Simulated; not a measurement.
## TiRh: equation of state with PBEsol

Crystal: TiRh.

```
Rh Ti
1.0
     3.11520    0.00000    0.00000
     0.00000    3.11520    0.00000
     0.00000    0.00000    3.11520
Rh Ti
1 1
Direct
  0.00000 0.00000 0.00000
  0.50000 0.50000 0.50000
```

The cell comes from a database or a generator and needn't be the stable form of this composition.

```
Program             : unnamed code
Task                : equation of state
Functional          : PBEsol
Potentials or basis : all-electron LAPW, scalar-relativistic
Basis error allowed : 0.001 eV/atom
k mesh              : 9 × 9 × 9
Occupations         : fermi-dirac, width 0.05 eV
Spin                : no spin polarisation
```

- Equilibrium volume: 14.49 Å³/atom
- Bulk modulus: 207 GPa
- Pressure derivative of the bulk modulus: 4.4

Energy against volume, from the lowest point:
```
volume (Å³/atom)  energy (meV/atom)
          14.209               3.61
          14.511               0.00
          14.813               4.49
          15.116              16.22
          15.418              34.42
          15.720              58.39
          16.023              87.50
```

All runs of the series together: 48 s on 1 thread of AMD EPYC 7R43 64-Core Processor (Zen 3), on a shared host.
